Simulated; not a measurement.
# ZrRu: the crystal squeezed far, part 2 of 2

Aim: compress ZrRu step by step, far beyond the usual range, and follow pressure and electronic structure. The runs shown use LAPW, norm-conserving and crystal datasets. Companion runs by PAW are cited. Its runs: the reference run (LAPW); volume scaled by 1 (norm-conserving); volume scaled by 0.8 (LAPW); volume scaled by 0.65 (LAPW); volume scaled by 0.45 (LAPW and crystal datasets).

DFT PBE; a database cell (COD). «Crystal datasets» are all-electron PAW datasets made for this crystal. Earlier steps stand in the parts before.

## 6. Volume scaled by 0.45, LAPW

input.yaml

```yaml
crystal:
  lattice:
    - [2.4928045836, 0.0, 0.0]
    - [0.0, 2.4928045836, 0.0]
    - [0.0, 0.0, 2.4928045836]
  atoms:
    - { symbol: Zr, position: [0.5, 0.5, 0.5] }
    - { symbol: Ru, position: [0.0, 0.0, 0.0] }
kpoints:
  mp_grid: { grid: [11, 11, 11] }
  band_path:
    path:
      - [0.0, 0.0, 0.0]
      - [0.0, 0.5, 0.0]
      - [0.5, 0.5, 0.0]
      - [0.0, 0.0, 0.0]
      - [0.5, 0.5, 0.5]
      - [0.0, 0.5, 0.0]
      - [0.5, 0.5, 0.5]
      - [0.5, 0.5, 0.0]
    npoints: 6
scf:
  occupations: { method: fermi_dirac, width: 0.05 }
hamiltonian:
  xc: pbe
  pseudopotentials: { kind: all_electron, lapw: { basis_error: 0.001 } }
output:
  forces: true
  stress: true
  eigenvalues: true
  populations: true
```

Command:

```console
$ dft run input.yaml --threads 1 --pin off --max-ram 2048MiB --backend cpu --events-out ev --progress --plain --runs-dir out
```

The log of the run:

```text
Zr: projections on atomic orbitals take those of the free atom 1s2 2s2 2p6 3s2 3p6 3d10 4s2 4p6 4d2 5s2, of charge +0.00 (hamiltonian.pseudopotentials.projection_atoms)
Ru: projections on atomic orbitals take those of the free atom 1s2 2s2 2p6 3s2 3p6 3d10 4s2 4p6 4d7 5s1, of charge +0.00 (hamiltonian.pseudopotentials.projection_atoms)
LAPW: plane waves up to 10.246 Å⁻¹, error target 1.0e-3 eV per atom; small_component_spin mean_spin; Zr in spheres of 1.041 Å, 30 of its electrons in bands, Dirac shells []; Ru in spheres of 1.118 Å, 34 of its electrons in bands, Dirac shells []
Engine: dft
Pseudopotentials: kind: all_electron
Pseudopotential: Zr, LAPW, valence charge 30, Koelling and Harmon's equation, gaussian nucleus
Pseudopotential: Ru, LAPW, valence charge 34, Koelling and Harmon's equation, gaussian nucleus
Functional definition: PBE
  parameter kappa = 0.804
  parameter beta = 0.06672455060314922
  exchange = pbe_x(kappa = kappa, mu = beta*pi^2/3)
  correlation = pbe_c(beta = beta)
Crystal: 2 atoms, lattice volume = 15.490 Å³
Basis set: ecut = 399.98439807014876 eV, 257 PW (Γ), exchange–correlation at level 2
Bands: 39, of which v1, the nominal top of the filled ones, is band 32 counted from 1 (31 counted from 0)
Symmetry: 48 space group operations
Space group: Pm-3m (ITA 221), of the structure as read, at distance tolerance 2.5e-5 Å
k-points: 56 of 1331
Non-local potential: Zr, projectors of the file, none
Non-local potential: Ru, projectors of the file, none
Initial density: superposition of atomic densities (chi_scale 0.1, normalization cell, long waves kept (reshape's long-wave potential 0.00 eV rms))
Initial wavefunctions: plane waves of lowest kinetic energy (no species holds an atomic orbital)
Functional: x = pbe(κ = 0.804, μ = 0.2195149727645171), c = pbe(β = 0.06672455060314922)
iter 1 solved again at ethr=7.62e-4 eV; its pass at ethr=1.00e-1 eV (dr2=4.88e-1 eV) is discarded
SCF iter   1: F=—  HF=-221200.771470 eV  |F-HF|=—  |Δ(HF+E_count)|=         —  Δρ=5.71e-2  dr2=4.88e-1  ethr=7.62e-4  ⟨swp⟩=2.2  Hψ=14279  notcnv=0
preconditioner: auto → none  [metal: Δε(μ)=0.041 eV  Ē_g=30.173 eV  σ=0.050 eV  W_gap=0.20  n_scr=6 (ndim 8)  ℏωp=46.2 eV  f_vac=0.000  D(μ)=0.99/eV (n_scr^D=6)  sad-step TF]
iter 2 solved again at ethr=3.21e-5 eV; its pass at ethr=7.62e-4 eV (dr2=2.05e-2 eV) is discarded
SCF iter   2: F=—  HF=-221200.490797 eV  |F-HF|=—  |Δ(HF+E_count)|=   2.81e-1  Δρ=1.40e-2  dr2=2.05e-2  ethr=3.21e-5  ⟨swp⟩=2.0  Hψ=11233  notcnv=0
SCF iter   3: F=—  HF=-221200.448553 eV  |F-HF|=—  |Δ(HF+E_count)|=   4.22e-2  Δρ=5.95e-3  dr2=2.53e-3  ethr=3.21e-5  ⟨swp⟩=2.0  Hψ=6618  notcnv=0
SCF iter   4: F=—  HF=-221200.445786 eV  |F-HF|=—  |Δ(HF+E_count)|=         —  Δρ=6.42e-4  dr2=1.64e-5  ethr=3.95e-6  ⟨swp⟩=2.0  Hψ=6311  notcnv=0
the basis was enlarged: its passes take 192.6 KiB over the memory plan, 1 of 1 planned eigensolver slots
SCF iter   5: F=—  HF=-221200.445787 eV  |F-HF|=—  |Δ(HF+E_count)|=   6.35e-7  Δρ=1.67e-4  dr2=1.94e-6  ethr=2.56e-8  ⟨swp⟩=2.9  Hψ=6421  notcnv=0
SCF iter   6: F=—  HF=-221200.445790 eV  |F-HF|=—  |Δ(HF+E_count)|=   2.69e-6  Δρ=3.87e-5  dr2=1.85e-7  ethr=3.03e-9  ⟨swp⟩=2.0  Hψ=6311  notcnv=0
SCF iter   7: F=-221200.445790 eV  HF=-221200.445790 eV  |F-HF|=3.64e-9  |Δ(HF+E_count)|=   1.02e-7  Δρ=3.72e-6  dr2=7.34e-10  ethr=2.89e-10  ⟨swp⟩=2.0  Hψ=6311  notcnv=0
SCF 1 converged in 7 iterations: F = -221200.445790 eV  dr2 = 7.34e-10
NSCF: frozen V_eff on 43 k-points
SCF converged after 7 iterations
Free energy (F): -221200.445790 eV
Harris-Foulkes:  -221200.445790 eV  (|F-HF|=3.64e-9)
Internal energy: -221200.431563 eV  (E = F + TS)
E sigma→0 (E₀):  -221200.438676 eV
Entropy (-TS):   -0.014226 eV (-7.113 meV/atom)
Fermi energy:    49.524216 eV
--- Per-component energies (eV) ---
  E_band       = -8382.437449
  E_kinetic    = 229551.691517
  E_xc         = -6792.932580
  E_electrostatic = -443959.190500  (all electrons and nuclei)
  E_smearing   = -0.014226  (= −TS)
  E_closure    = 0.000000  (closes the sum)
  E_atoms      = -221205.755431  (free atoms, spherical and without spin; not in F)
  Σ components = -221200.445790   (vs F -221200.445790, Δ=0.00e0)
  Basis errors (estimates in eV, not in F): energy 3.3e-4 per atom: plane waves 2.9e-4 (1.5e-4 summed), levels above the bands 8.5e-124, relativity 6.8e-8, radial functions 4.3e-5, core shells 3.0e-12; eigenvalues (radial functions only) 6.4e-6; not estimated: angular momenta, meshes, grids; target (lapw.basis_error) 1.0e-3; muffin-tin radii Zr 1.041 Å, Ru 1.118 Å
--- Forces (eV/Å), atoms counted from 1 ---
  atom   1  Zr    -0.00000000     0.00000000     0.00000000
  atom   2  Ru    -0.00000000     0.00000000    -0.00000000
  max |Σ_I F_I| component: 1.68e-29 eV/Å
--- Stress (GPa, compression-positive) ---
      743.759881       0.000000       0.000000
        0.000000     743.759881       0.000000
        0.000000       0.000000     743.759881
  P = ⅓ Tr σ = 743.7599 GPa (7437.599 kbar)
--- Band table (eV; the first three rows and the last of 56) ---
  k-point 0: bands = ["-502.3882", "-394.1603", "-394.1603", "-394.1603", "-347.4223", "-260.3118", "-260.3118", "-260.3118", "-220.1841", "-220.1841", "-220.1601", "-220.1601", "-220.1601", "-117.4422", "-117.4422", "-117.4422", "-117.4348", "-117.4348", "-25.6558", "-0.8596", "4.3258", "4.3258", "4.3258", "23.2625", "23.2625", "23.2625", "35.2530", "35.2530", "44.1809", "44.4816", "44.4816", "44.4816", "51.8899", "51.8899", "60.2794", "60.2794", "60.2794", "63.4657", "63.4657"]
  k-point 1: bands = ["-502.3882", "-394.1603", "-394.1603", "-394.1603", "-347.4223", "-260.3118", "-260.3118", "-260.3118", "-220.1841", "-220.1841", "-220.1601", "-220.1601", "-220.1601", "-117.4422", "-117.4422", "-117.4422", "-117.4348", "-117.4347", "-25.6361", "-0.9660", "4.3510", "4.3510", "4.4042", "22.7762", "23.1993", "23.1993", "35.4211", "35.8786", "44.4997", "44.4997", "44.6028", "44.6516", "50.9767", "52.1895", "58.7588", "58.7588", "59.7109", "64.1894", "64.1894"]
  k-point 2: bands = ["-502.3882", "-394.1603", "-394.1603", "-394.1603", "-347.4223", "-260.3118", "-260.3118", "-260.3118", "-220.1841", "-220.1841", "-220.1601", "-220.1601", "-220.1601", "-117.4423", "-117.4423", "-117.4422", "-117.4348", "-117.4346", "-25.5827", "-1.2486", "4.4193", "4.4193", "4.6266", "21.5979", "23.0281", "23.0281", "35.9200", "37.5505", "44.6090", "44.6090", "44.9517", "45.7997", "48.9270", "53.1642", "56.1319", "56.1319", "58.3268", "65.0436", "66.0206"]
  k-point 55: bands = ["-502.3882", "-394.1603", "-394.1603", "-394.1603", "-347.4223", "-260.3118", "-260.3118", "-260.3118", "-220.1841", "-220.1841", "-220.1601", "-220.1601", "-220.1601", "-117.4424", "-117.4424", "-117.4424", "-117.4339", "-117.4339", "-25.0241", "0.9713", "3.3640", "3.3835", "3.3835", "18.5912", "18.5912", "18.7651", "44.1138", "44.9567", "44.9567", "47.2558", "47.2558", "48.0975", "50.4933", "50.4933", "59.7747", "59.7747", "65.4827", "68.9371", "69.6061"]
--- Löwdin populations: 2 sites ---
  site symbol       q [e]
     0     Zr     40.1699
     1     Ru     43.6951
  spilling = 0.001606 (of n_electrons = 84.000000)
```

Wall time 16 s (1 thread of Intel Xeon Platinum 8488C (Sapphire Rapids), shared host); peak memory 0.44 GiB.

Result: pressure 743.76 GPa; no gap.

At the corners of the path (eV, zero at the Fermi level):

```tsv
point	band 29	band 30	band 31	band 32	band 33	band 34	band 35
Γ	-5.34	-5.04	-5.04	-5.04	2.37	2.37	10.76
X	-3.98	-3.33	-3.33	-2.98	-2.62	0.25	0.25
M	-9.43	-9.43	0.34	2.17	4.35	8.04	8.04
Γ	-5.34	-5.04	-5.04	-5.04	2.37	2.37	10.76
R	-3.83	-2.65	-2.65	-2.65	0.68	0.68	10.86
X	-3.98	-3.33	-3.33	-2.98	-2.62	0.25	0.25
R	-3.83	-2.65	-2.65	-2.65	0.68	0.68	10.86
M	-9.43	-9.43	0.34	2.17	4.35	8.04	8.04
```

## 7. Volume scaled by 0.45, crystal datasets

input.yaml

```yaml
crystal:
  lattice:
    - [2.4928045836, 0.0, 0.0]
    - [0.0, 2.4928045836, 0.0]
    - [0.0, 0.0, 2.4928045836]
  atoms:
    - { symbol: Zr, position: [0.5, 0.5, 0.5] }
    - { symbol: Ru, position: [0.0, 0.0, 0.0] }
kpoints:
  mp_grid: { grid: [11, 11, 11] }
scf:
  occupations: { method: fermi_dirac, width: 0.05 }
hamiltonian:
  xc: pbe
  pseudopotentials: { kind: all_electron, datasets: crystal }
output:
  forces: true
  stress: true
  eigenvalues: true
  efg: { contact_densities: true }
```

Command:

```console
$ dft run input.yaml --threads 1 --pin off --max-ram 2048MiB --backend cpu --events-out ev --progress --plain --runs-dir out
```

The log of the run (excerpt; [...] marks lines left out):

```text
[...]
band count auto-derived: 21 (N_el = 28.0; filled up to band 14; 18 by the electrons, moments and atoms)
Zr, Ru: output.efg is read without spin–orbit coupling, which moves field gradients at and beside such atoms by some per cent and up to a factor of two; PAW files take it under magnetization.noncollinear and magnetization.spin_orbit
[...]
[... 1 set-up line as earlier in the session ...]
Pseudopotential: Zr, paw, valence charge 12, recommended cutoff 440 eV (normal), Koelling and Harmon's equation, gaussian nucleus
Pseudopotential: Ru, paw, valence charge 16, recommended cutoff 440 eV (normal), Koelling and Harmon's equation, gaussian nucleus
[... 1 set-up line as earlier in the session ...]
[...]
Crystal: 2 atoms, lattice volume = 15.490 Å³
Basis set: ecut = 440 eV, 341 PW (Γ), exchange–correlation on 36×36×36 points (8 copies of the dense FFT grid, shifted against one another)
[...]
  atom   1  Zr     0.00000000    -0.00000000    -0.00000000
  atom   2  Ru    -0.00000000     0.00000000    -0.00000000
[...]
--- Stress (GPa, compression-positive) ---
      743.761601       0.000000       0.000000
        0.000000     743.761601       0.000000
        0.000000       0.000000     743.761601
  P = ⅓ Tr σ = 743.7616 GPa (7437.616 kbar)
--- PAW observables at the nuclei: V_zz in 10²¹ V/m², potentials from the cell's mean, atoms counted from 1 ---
  atom   1  Zr V_zz =    -0.000000   η = 0.0000   by run symmetry: forbidden
            electrostatic potential = -5964.237903 V   contact ρ = 490618.211536 e/Å³
  atom   2  Ru V_zz =    +0.000000   η = 0.0000   by run symmetry: forbidden
            electrostatic potential = -6829.839313 V   contact ρ = 719564.199378 e/Å³
--- Band table (eV; the first three rows and the last of 56) ---
  k-point 0: bands = ["-25.6559", "-0.8596", "4.3258", "4.3258", "4.3258", "23.2625", "23.2625", "23.2625", "35.2530", "35.2530", "44.1809", "44.4816", "44.4816", "44.4816", "51.8899", "51.8899", "60.2792", "60.2792", "60.2792"]
[...]
```

Run time: 8.5 s. Hardware: 1 thread of Intel Xeon Platinum 8488C (Sapphire Rapids), shared host; peak memory 0.59 GiB.

In short: pressure 743.76 GPa; no gap.

## 8. All runs together

The PAW rows are taken from companion runs at the same settings.

| method | volume over the first | volume (Å³/atom) | pressure (GPa) | SCF cycles, all passes |
| --- | --- | --- | --- | --- |
| LAPW | 1 | 17.212 | 2.90 | 11 |
| LAPW | 0.8 | 13.769 | 71.42 | 10 |
| LAPW | 0.65 | 11.188 | 200.73 | 9 |
| LAPW | 0.45 | 7.745 | 743.76 | 7 |
| PAW | 1 | 17.212 | 2.91 | 6 |
| PAW | 0.8 | 13.769 | 71.48 | 6 |
| PAW | 0.65 | 11.188 | 200.93 | 6 |
| PAW | 0.45 | 7.745 | 744.48 | 7 |
| crystal datasets | 0.45 | 7.745 | 743.76 | 10 |
| norm-conserving | 1 | 17.212 | 2.91 | 10 |

## 9. What came out

This closing draws on all 2 parts.

| quantity | value |
| --- | --- |
| LAPW pressure at 0.45 of the volume | 743.8 GPa |
| PAW pressure at 0.45 of the volume | 744.5 GPa |
| crystal datasets pressure at 0.45 of the volume | 743.8 GPa |
| fitted bulk modulus at zero pressure (LAPW) | 190 GPa |
| its pressure derivative | 3.88 |

At 0.45 of the starting volume LAPW gives 744 GPa. One third-order Birch-Murnaghan curve follows these points (B₀ = 190 GPa, B′ = 3.88, misfit at most 0.31 GPa). A fit over so wide a range leans to the high pressures, so B₀ can be off by several per cent. Where LAPW's pressure is over 3 GPa, PAW's departs from it by at most 0.1 %, at 0.45 of the volume. The ions are at rest, and the electrons smeared by 0.05 eV.
